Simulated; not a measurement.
## Infrared modes and screening in MgZn₂O₃ (P-3m1)

Perturbation theory with PBEsol in a PAW code on the PBEsol cell, ground state and force constants on a 9×9×4 mesh. Calculated for a static, non-magnetic cell.

It is trigonal, P-3m1 (No. 164); a = 3.009 Å, c = 7.334 Å in the conventional setting, 9.58 Å³ an atom. Around Mg lie 6 O at 2.10 Å; around Zn lie 6 O at 2.13–2.14 Å; around O lie 3 Mg at 2.10 Å and 3 Zn at 2.14 Å; around O lie 6 Zn at 2.13 Å.

```
Mg Zn O
1.0
     3.00881    0.00000    0.00000
    -1.50441    2.60571    0.00000
     0.00000    0.00000    7.33422
Mg Zn O
1 2 3
Direct
  0.00000 0.00000 0.00000
  0.33333 0.66667 0.66823
  0.66667 0.33333 0.33177
  0.33333 0.66667 0.16174
  0.66667 0.33333 0.83826
  0.00000 0.00000 0.50000
```

Optical modes without the longitudinal term:

| ω (cm⁻¹) | degeneracy | IR intensity, summed over the level ((D/Å)²/amu) |
| --- | --- | --- |
| 117 | 2 | 0.00 |
| 141 | 2 | 2.21 |
| 221 | 2 | 23.13 |
| 252 | 1 | 0.00 |
| 274 | 1 | 22.81 |
| 296 | 2 | 0.00 |
| 345 | 2 | 35.00 |
| 364 | 1 | 5.98 |
| 540 | 1 | 0.00 |
| 558 | 1 | 1.90 |

The zone-centre optical frequencies run from 117 to 558 cm⁻¹, none imaginary (the rest of the zone wasn't tested). With the long-range field the highest mode reaches 624 cm⁻¹. Of the real levels 6 are infrared active, the strongest at 345 cm⁻¹.

The clamped-ion dielectric constant comes out as 4.57 along x and y, 4.44 along z. With the ions relaxed, ε⁰ is 20.8 along x and y, 17.6 along z. Born charges, averaged over directions: Mg +2.19, Zn +2.28, O -2.29 to -2.24 e.

For comparison, on the r2SCAN cell the mean ε∞ is 4.04 with r2SCAN (ground state on 9×9×4; least gap 2.62 eV).

Timing: 7 timed runs behind this needed 3 s to 2.7 min of wall time each (median 13 s), on 4 threads of Arm Neoverse V1. Among them: PBE band structure (6 atoms), 3 s; r2SCAN single point (6 atoms), 4.9 s; PBE relaxation (6 atoms), 11 s; PBEsol relaxation (6 atoms), 13 s; r2SCAN relaxation (6 atoms), 18 s; PBEsol phonon run, 2.2 min. This isn't a like-for-like benchmark. The hosts were shared, and the program was a development build.
